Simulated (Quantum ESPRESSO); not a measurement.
# Mn3Si (Fm-3m) in Quantum ESPRESSO: notebook

The runs below take Mn3Si through single point, equation of state, with LDA.

Everything below comes from runs of Quantum ESPRESSO 7.5. Logs are shortened: lines on timing, memory, paths and dates and some standing lists are left out, and cuts for length are marked.

## (1) Starting point

The structure is cubic, space group Fm-3m (No. 225). The conventional cell has a = 5.722 Å, b = 5.722 Å, c = 5.722 Å, α = 90.00°, β = 90.00°, γ = 90.00°. Mn (site symmetry -43m) has 4 Mn at 2.48 Å and 4 Si at 2.48 Å as nearest neighbours. Mn (site symmetry m-3m) is surrounded by 8 Mn at 2.48 Å. Around Si (site symmetry m-3m) lie 8 Mn at 2.48 Å.

## (2) Single point, LDA, collinear spin, ferromagnetic start, 11.01 Å³/atom

Contents of pw.in:

```
&CONTROL
  calculation = 'scf'
  prefix = 'pwscf'
  outdir = './tmp'
  pseudo_dir = './pseudo'
  tprnfor = .true.
  tstress = .true.
  disk_io = 'nowf'
/
&SYSTEM
  ibrav = 0
  nat = 4
  ntyp = 2
  ecutwfc = 45
  ecutrho = 360
  nbnd = 37
  occupations = 'smearing'
  smearing = 'fd'
  degauss = 0.00367493
  nspin = 2
  starting_magnetization(1) = 0.2667
  starting_magnetization(2) = 0
/
&ELECTRONS
  conv_thr = 8d-10
  electron_maxstep = 120
  mixing_beta = 0.3
/
ATOMIC_SPECIES
Mn    54.9380 mn_lda_v1.5.uspp.F.UPF
Si    28.0850 si_lda_v1.uspp.F.UPF
CELL_PARAMETERS angstrom
   0.0000000000    2.8025958570    2.8025958570
   2.8025958570    0.0000000000    2.8025958570
   2.8025958570    2.8025958570    0.0000000000
ATOMIC_POSITIONS crystal
Mn     0.7500000000    0.7500000000    0.7500000000
Mn     0.2500000000    0.2500000000    0.2500000000
Mn     0.5000000000    0.5000000000    0.5000000000
Si     0.0000000000    0.0000000000    0.0000000000
K_POINTS automatic
8 8 8 0 0 0
```

Potentials or basis: GBRV 1.5 LDA.

The run is started by

```bash
$ OMP_NUM_THREADS=1 mpirun -n 2 pw.x -nk 2 -in pw.in > pw.out
```

pw.out:

```text
This program is part of the open-source Quantum ESPRESSO suite
     for quantum simulation of materials; please cite
         "P. Giannozzi et al., J. Phys.:Condens. Matter 21 395502 (2009);
         "P. Giannozzi et al., J. Phys.:Condens. Matter 29 465901 (2017);
         "P. Giannozzi et al., J. Chem. Phys. 152 154105 (2020);
     in publications or presentations arising from this work. More details at

     Message from routine setup:
     using ibrav=0 with symmetry is DISCOURAGED, use correct ibrav instead

     K-points division:     npool     =       2
     Subspace diagonalization in iterative solution of the eigenvalue problem:
     a serial algorithm will be used

     G-vector sticks info
     --------------------
     sticks:   dense  smooth     PW     G-vecs:    dense   smooth      PW
     Sum        1393     685    211                34327    12039    2085

     Using Slab Decomposition

     bravais-lattice index     =            0
     lattice parameter (alat)  =       7.4899  a.u.
     unit-cell volume          =     297.1037 (a.u.)^3
     number of atoms/cell      =            4
     number of atomic types    =            2
     number of electrons       =        49.00
     number of Kohn-Sham states=           37
     kinetic-energy cutoff     =      45.0000  Ry
     charge density cutoff     =     360.0000  Ry
     scf convergence threshold =      8.0E-10
     mixing beta               =       0.3000
     number of iterations used =            8  plain     mixing
     Exchange-correlation= SLA  PZ   NOGX NOGC
                           (   1   1   0   0   0   0   0)

     celldm(1)=   7.489871  celldm(2)=   0.000000  celldm(3)=   0.000000
     celldm(4)=   0.000000  celldm(5)=   0.000000  celldm(6)=   0.000000

     crystal axes: (cart. coord. in units of alat)
               a(1) = (   0.000000   0.707107   0.707107 )
               a(2) = (   0.707107   0.000000   0.707107 )
               a(3) = (   0.707107   0.707107   0.000000 )

     reciprocal axes: (cart. coord. in units 2 pi/alat)
               b(1) = ( -0.707107  0.707107  0.707107 )
               b(2) = (  0.707107 -0.707107  0.707107 )
               b(3) = (  0.707107  0.707107 -0.707107 )

     PseudoPot. # 1 for Mn read from file:
     mn_lda_v1.5.uspp.F.UPF
     Pseudo is Ultrasoft + core correction, Zval = 15.0
     Generated by new atomic code, or converted to UPF format
     Using radial grid of  859 points,  6 beta functions with:
                l(1) =   0
                l(2) =   0
                l(3) =   1
                l(4) =   1
                l(5) =   2
                l(6) =   2
     Q(r) pseudized with  8 coefficients,  rinner =    0.950   0.950   0.950
                                                       0.950   0.950

     PseudoPot. # 2 for Si read from file:
     si_lda_v1.uspp.F.UPF
     Pseudo is Ultrasoft + core correction, Zval =  4.0
     Generated by new atomic code, or converted to UPF format
     Using radial grid of  899 points,  6 beta functions with:
                l(1) =   0
                l(2) =   0
                l(3) =   1
                l(4) =   1
                l(5) =   2
                l(6) =   2
     Q(r) pseudized with  8 coefficients,  rinner =    0.900   0.900   0.900
                                                       0.900   0.900

     atomic species   valence    mass     pseudopotential
     Mn               15.00    54.93800     Mn( 1.00)
     Si                4.00    28.08500     Si( 1.00)

     Starting magnetic structure
     atomic species   magnetization
     Mn              0.267
     Si              0.000

     48 Sym. Ops., with inversion, found

   Cartesian axes

     site n.     atom                  positions (alat units)
         1        Mn     tau(   1) = (   1.0606602   1.0606602   1.0606602  )
         2        Mn     tau(   2) = (   0.3535534   0.3535534   0.3535534  )
         3        Mn     tau(   3) = (   0.7071068   0.7071068   0.7071068  )
         4        Si     tau(   4) = (   0.0000000   0.0000000   0.0000000  )

     number of k points=    29  Fermi-Dirac smearing, width (Ry)=  0.0037
                       cart. coord. in units 2pi/alat
        k(    1) = (   0.0000000   0.0000000   0.0000000), wk =   0.0019531
        k(    2) = (   0.0883883   0.0883883  -0.0883883), wk =   0.0156250
        k(    3) = (   0.1767767   0.1767767  -0.1767767), wk =   0.0156250
        k(    4) = (   0.2651650   0.2651650  -0.2651650), wk =   0.0156250
        k(    5) = (  -0.3535534  -0.3535534   0.3535534), wk =   0.0078125
        k(    6) = (   0.1767767   0.0000000   0.0000000), wk =   0.0117188
[... 21 lines left out ...]
        k(   28) = (  -0.7071068   0.1767767  -0.0000000), wk =   0.0234375
        k(   29) = (  -0.7071068   0.3535534   0.0000000), wk =   0.0117188

     Dense  grid:    34327 G-vectors     FFT dimensions: (  45,  45,  45)

[... 69 lines left out ...]
    14.6932  15.0123  15.3215  15.4411  15.6502  17.3395  17.6597  17.6900
    17.9852  18.0903  18.9599  19.1318  20.6641  20.7362  21.0669  23.8888
    24.8904  24.9349  26.2671  27.0501  29.9425
[... 35 lines left out ...]
   -61.6612 -59.9658 -59.9626 -30.8194 -30.8045 -30.8044 -29.2067 -29.1732
   -29.1281 -29.1263 -29.0895 -29.0731   9.2292  12.2607  12.8761  13.8653
    14.5787  15.2591  15.6776  15.7611  16.6227  16.8589  16.9092  17.4339
    17.6840  17.7213  18.7131  18.9195  19.2242  19.8577  20.0862  24.1722
    25.7729  26.5003  27.6652  28.7718  29.2715

          k =-0.7071 0.1768-0.0000 (  1520 PWs)   bands (ev):

   -61.6608 -59.9689 -59.9599 -30.8236 -30.8175 -30.7896 -29.2247 -29.1729
   -29.1560 -29.0934 -29.0783 -29.0695   9.3551  12.0425  13.3636  14.0049
    14.7750  15.3902  15.4199  15.5818  16.3420  16.5956  17.1685  17.4406
    17.6674  18.1584  18.2828  18.6483  19.2325  19.4369  19.7136  23.9016
    24.7696  27.8118  28.6338  30.6624  30.9288

          k =-0.7071 0.3536 0.0000 (  1540 PWs)   bands (ev):

   -61.6608 -59.9644 -59.9644 -30.8238 -30.8033 -30.8033 -29.2197 -29.1779
   -29.1251 -29.1251 -29.0740 -29.0738   9.4223  12.6393  12.6393  13.7751
    14.5992  15.4775  15.5577  15.5577  16.7299  16.7299  16.7744  17.6653
    17.6698  17.9114  18.3383  18.3383  19.4301  19.6456  19.6456  25.0879
    25.9155  26.4918  26.4918  30.7371  31.2801

 ------ SPIN DOWN ----------

          k = 0.0000 0.0000 0.0000 (  1459 PWs)   bands (ev):

   -60.4742 -60.4286 -59.3914 -29.6632 -29.6632 -29.6632 -29.5927 -29.5927
   -29.5927 -28.5685 -28.5685 -28.5685   6.7429  13.9158  13.9158  13.9158
    14.3298  14.3298  16.4048  16.4048  16.4048  18.2751  18.2751  18.2751
    18.9405  18.9405  19.4406  19.4406  22.2417  22.8182  22.8182  22.8182
    24.8281  24.8281  24.8281  28.1671  28.1671

          k = 0.0884 0.0884-0.0884 (  1495 PWs)   bands (ev):
[... 145 lines left out ...]
   -60.4494 -60.4445 -59.4007 -29.7250 -29.7169 -29.6752 -29.5836 -29.5647
   -29.5396 -28.5862 -28.5513 -28.5441   9.4267  12.3074  12.9924  14.4822
    14.6374  15.6830  15.9818  16.2701  16.3985  16.9024  17.0618  17.4451
    18.6378  18.7819  19.3458  19.3635  19.4280  19.6007  19.6554  23.5202
    26.1148  27.7891  28.1660  29.1617  29.4306

          k =-0.7071 0.0000 0.0000 (  1524 PWs)   bands (ev):

   -60.4530 -60.4406 -59.4010 -29.7384 -29.7384 -29.6927 -29.5477 -29.5477
   -29.5357 -28.6065 -28.5397 -28.5397   9.3839  11.8131  14.1419  14.2070
    15.3340  15.3340  15.8482  15.9507  15.9507  17.4045  17.4045  17.8832
    18.1504  18.8454  18.8852  19.3462  19.3913  19.3913  19.4125  23.2315
    24.4049  30.0730  30.5707  30.5887  30.7984

          k = 0.3536 0.1768 0.0000 (  1520 PWs)   bands (ev):

   -60.4612 -60.4364 -59.3968 -29.7061 -29.6842 -29.6460 -29.6052 -29.5862
   -29.5620 -28.5820 -28.5555 -28.5550   8.0655  12.5289  13.9892  14.2044
    14.9446  15.3906  15.4355  16.1596  16.5427  17.0703  17.3110  17.7654
    18.9170  18.9566  19.2702  19.3644  21.0182  21.0707  21.1540  23.9747
    24.9091  25.0735  26.3117  27.2098  30.1513
[... 35 lines left out ...]
   -60.4493 -60.4450 -59.4002 -29.7307 -29.6835 -29.6424 -29.6395 -29.5640
   -29.5449 -28.5693 -28.5670 -28.5452   9.2797  12.4059  12.9684  14.1994
    14.7711  15.7690  16.0032  16.1996  16.6488  16.7355  16.9201  17.3234
    18.7953  19.0370  19.1358  19.3080  19.4813  19.9674  20.0528  24.2042
    25.8930  26.5678  27.7925  28.7514  29.4781

          k =-0.7071 0.1768-0.0000 (  1520 PWs)   bands (ev):

   -60.4512 -60.4424 -59.4010 -29.7432 -29.7120 -29.6878 -29.5774 -29.5460
   -29.5374 -28.5950 -28.5481 -28.5399   9.4364  12.0596  13.5832  14.1352
    15.0512  15.6926  15.7526  16.0611  16.2447  17.0149  17.2972  17.8030
    18.3803  18.8151  19.1199  19.2217  19.3019  19.4019  19.6469  23.8104
    25.0238  28.0761  28.6680  30.6161  30.9775

          k =-0.7071 0.3536 0.0000 (  1540 PWs)   bands (ev):

   -60.4468 -60.4468 -59.4010 -29.7472 -29.6836 -29.6464 -29.6464 -29.5417
   -29.5417 -28.5701 -28.5701 -28.5402   9.4916  12.7224  12.7224  14.0175
    14.8842  15.8346  15.8346  16.2041  16.5908  16.5908  17.2054  17.4879
    18.9094  18.9094  18.9936  19.0446  19.3350  19.3350  19.8377  25.1133
    26.0645  26.6216  26.6216  30.6447  31.3855

     the Fermi energy is    17.9757 ev

!    total energy              =    -643.31336206 Ry
     estimated scf accuracy    <          6.3E-10 Ry
     smearing contrib. (-TS)   =      -0.00285262 Ry
     internal energy E=F+TS    =    -643.31050944 Ry

     The total energy is F=E-TS. E is the sum of the following terms:
     one-electron contribution =    -289.62650232 Ry
     hartree contribution      =     173.65975582 Ry
     xc contribution           =     -83.29435338 Ry
     ewald contribution        =    -444.04940956 Ry

     total magnetization       =     1.19 Bohr mag/cell
     absolute magnetization    =     3.09 Bohr mag/cell

     convergence has been achieved in  30 iterations

     Forces acting on atoms (cartesian axes, Ry/au):

     atom    1 type  1   force =    -0.00000000   -0.00000000    0.00000000
     atom    2 type  1   force =    -0.00000000    0.00000000   -0.00000000
     atom    3 type  1   force =     0.00000000   -0.00000000   -0.00000000
     atom    4 type  2   force =     0.00000000    0.00000000    0.00000000

     Total force =     0.000000     Total SCF correction =     0.000000

     Computing stress (Cartesian axis) and pressure

          total   stress  (Ry/bohr**3)                   (kbar)     P=     -137.13
  -0.00093221   0.00000000   0.00000000         -137.13        0.00        0.00
   0.00000000  -0.00093221   0.00000000            0.00     -137.13        0.00
   0.00000000   0.00000000  -0.00093221            0.00        0.00     -137.13

=------------------------------------------------------------------------------=
   JOB DONE.
=------------------------------------------------------------------------------=
```

It took 62 s on 2 MPI ranks of Arm Neoverse V2, shared host; peak memory 0.28 GiB.

What came out:

* Free energy: -8752.7242 eV
* Pressure: -13.7 GPa
* Band gap on the k mesh: none (metal or under the smearing width)
* Net moment: 1.19 μB per cell
* Absolute moment: 3.09 μB per cell
* Site moments: Mn -0.45, +2.00; Si +0.03 μB
* Valence electrons inside the program's atomic spheres: Mn 13.36, 13.28; Si 2.09

## (3) Single point, LDA, collinear spin, ferromagnetic start, 11.24 Å³/atom

pw.in: that of step 2 with these lines changed.

```diff
@@ -32,5 +32,5 @@
 CELL_PARAMETERS angstrom
-   0.0000000000    2.8025958570    2.8025958570
-   2.8025958570    0.0000000000    2.8025958570
-   2.8025958570    2.8025958570    0.0000000000
+   0.0000000000    2.8223330979    2.8223330979
+   2.8223330979    0.0000000000    2.8223330979
+   2.8223330979    2.8223330979    0.0000000000
 ATOMIC_POSITIONS crystal
```

Potentials or basis: GBRV 1.5 LDA.

The run is started by

```bash
$ OMP_NUM_THREADS=1 mpirun -n 2 pw.x -nk 2 -in pw.in > pw.out
```

Run time: 97 s. Hardware: 2 MPI ranks of Arm Neoverse V2, shared host; peak memory 0.3 GiB.

It converged, with:

```yaml
Free_energy: -8752.6350 eV
Pressure: -17.3 GPa
Band_gap_on_the_k_mesh: none (metal or under the smearing width)
Net_moment: 1.11 μB per cell
Absolute_moment: 3.47 μB per cell
Site_moments: Mn -0.55, +2.14; Si +0.03 μB
Valence_electrons_inside_the_program's_atomic_spheres: Mn 13.37, 13.30; Si 2.11
```

## (4) Single point, LDA, collinear spin, ferromagnetic start, 11.47 Å³/atom

pw.in: that of step 3 with these lines changed.

```diff
@@ -32,5 +32,5 @@
 CELL_PARAMETERS angstrom
-   0.0000000000    2.8223330979    2.8223330979
-   2.8223330979    0.0000000000    2.8223330979
-   2.8223330979    2.8223330979    0.0000000000
+   0.0000000000    2.8417980792    2.8417980792
+   2.8417980792    0.0000000000    2.8417980792
+   2.8417980792    2.8417980792    0.0000000000
 ATOMIC_POSITIONS crystal
```

The run is started by

```bash
$ OMP_NUM_THREADS=1 mpirun -n 2 pw.x -nk 2 -in pw.in > pw.out
```

It took 1.7 min on 2 MPI ranks of Arm Neoverse V2, shared host; peak memory 0.3 GiB.

The run converged. Its results:

* Free energy: -8752.5257 eV
* Pressure: -20.5 GPa
* Band gap on the k mesh: none (metal or under the smearing width)
* Net moment: 1.06 μB per cell
* Absolute moment: 3.79 μB per cell
* Site moments: Mn -0.64, +2.27; Si +0.03 μB
* Valence electrons inside the program's atomic spheres: Mn 13.39, 13.31; Si 2.12

## (5) Single point, LDA, collinear spin, ferromagnetic start, 11.71 Å³/atom

pw.in: that of step 4 with these lines changed.

```diff
@@ -32,5 +32,5 @@
 CELL_PARAMETERS angstrom
-   0.0000000000    2.8417980792    2.8417980792
-   2.8417980792    0.0000000000    2.8417980792
-   2.8417980792    2.8417980792    0.0000000000
+   0.0000000000    2.8610000000    2.8610000000
+   2.8610000000    0.0000000000    2.8610000000
+   2.8610000000    2.8610000000    0.0000000000
 ATOMIC_POSITIONS crystal
```

The run is started by

```bash
$ OMP_NUM_THREADS=1 mpirun -n 2 pw.x -nk 2 -in pw.in > pw.out
```

Wall time 2.5 min (2 MPI ranks of Arm Neoverse V2, shared host); peak memory 0.3 GiB.

The run converged. Its results:

```
Free energy                                           : -8752.3986 eV
Pressure                                              : -23.4 GPa
Band gap on the k mesh                                : none (metal or under the smearing width)
Net moment                                            : 1.04 μB per cell
Absolute moment                                       : 4.06 μB per cell
Site moments                                          : Mn -0.71, +2.38; Si +0.03 μB
Valence electrons inside the program's atomic spheres : Mn 13.40, 13.33; Si 2.14
```

## (6) Single point, LDA, collinear spin, ferromagnetic start, 11.94 Å³/atom

pw.in: that of step 5 with these lines changed.

```diff
@@ -32,5 +32,5 @@
 CELL_PARAMETERS angstrom
-   0.0000000000    2.8610000000    2.8610000000
-   2.8610000000    0.0000000000    2.8610000000
-   2.8610000000    2.8610000000    0.0000000000
+   0.0000000000    2.8799475721    2.8799475721
+   2.8799475721    0.0000000000    2.8799475721
+   2.8799475721    2.8799475721    0.0000000000
 ATOMIC_POSITIONS crystal
```

Potentials or basis: GBRV 1.5 LDA.

The run is started by

```bash
$ OMP_NUM_THREADS=1 mpirun -n 2 pw.x -nk 2 -in pw.in > pw.out
```

Wall time 3.4 min (2 MPI ranks of Arm Neoverse V2, shared host); peak memory 0.3 GiB.

Results (log left out):

- Free energy: -8752.2555 eV
- Pressure: -26.0 GPa
- Band gap on the k mesh: none (metal or under the smearing width)
- Net moment: 1.03 μB per cell
- Absolute moment: 4.29 μB per cell
- Site moments: Mn -0.77, +2.48; Si +0.04 μB
- Valence electrons inside the program's atomic spheres: Mn 13.42, 13.35; Si 2.15

## (7) Single point, LDA, collinear spin, ferromagnetic start, 12.18 Å³/atom

pw.in: that of step 6 with these lines changed.

```diff
@@ -32,5 +32,5 @@
 CELL_PARAMETERS angstrom
-   0.0000000000    2.8799475721    2.8799475721
-   2.8799475721    0.0000000000    2.8799475721
-   2.8799475721    2.8799475721    0.0000000000
+   0.0000000000    2.8986490543    2.8986490543
+   2.8986490543    0.0000000000    2.8986490543
+   2.8986490543    2.8986490543    0.0000000000
 ATOMIC_POSITIONS crystal
```

The run is started by

```bash
$ OMP_NUM_THREADS=1 mpirun -n 2 pw.x -nk 2 -in pw.in > pw.out
```

It took 2.3 min on 2 MPI ranks of Arm Neoverse V2, shared host; peak memory 0.32 GiB.

It converged, with:

```yaml
Free_energy: -8752.0982 eV
Pressure: -28.3 GPa
Band_gap_on_the_k_mesh: none (metal or under the smearing width)
Net_moment: 1.02 μB per cell
Absolute_moment: 4.49 μB per cell
Site_moments: Mn -0.82, +2.57; Si +0.04 μB
Valence_electrons_inside_the_program's_atomic_spheres: Mn 13.44, 13.36; Si 2.17
```

## (8) Single point, LDA, collinear spin, ferromagnetic start, 12.41 Å³/atom

pw.in: that of step 7 with these lines changed.

```diff
@@ -32,5 +32,5 @@
 CELL_PARAMETERS angstrom
-   0.0000000000    2.8986490543    2.8986490543
-   2.8986490543    0.0000000000    2.8986490543
-   2.8986490543    2.8986490543    0.0000000000
+   0.0000000000    2.9171122849    2.9171122849
+   2.9171122849    0.0000000000    2.9171122849
+   2.9171122849    2.9171122849    0.0000000000
 ATOMIC_POSITIONS crystal
```

The run is started by

```bash
$ OMP_NUM_THREADS=1 mpirun -n 2 pw.x -nk 2 -in pw.in > pw.out
```

It took 2.8 min on 2 MPI ranks of Arm Neoverse V2, shared host; peak memory 0.32 GiB.

The run converged. Its results:

| Item | Value |
| --- | --- |
| Free energy | -8751.9283 eV |
| Pressure | -30.3 GPa |
| Band gap on the k mesh | none (metal or under the smearing width) |
| Net moment | 1.01 μB per cell |
| Absolute moment | 4.67 μB per cell |
| Site moments | Mn -0.87, +2.65; Si +0.04 μB |
| Valence electrons inside the program's atomic spheres | Mn 13.45, 13.38; Si 2.18 |

Caveat: the cell as given lies far from equilibrium.

## (9) Equation of state, LDA, collinear spin, ferromagnetic start

Potentials or basis: GBRV 1.5 LDA.

This step only gathers the single runs of the series.

Results:

```yaml
Equilibrium_volume: "10.32 Å³/atom (rough: see the caveat)"
Bulk_modulus: 237 GPa (rough)
```

Energy against volume, from the lowest point:
```tsv
volume (Å³/atom)	energy (meV/atom)
11.007	0.00
11.241	22.30
11.475	49.63
11.709	81.39
11.943	117.18
12.177	156.49
12.412	198.96
```

Caveat: the minimum lies near or beyond the end of the volumes run.
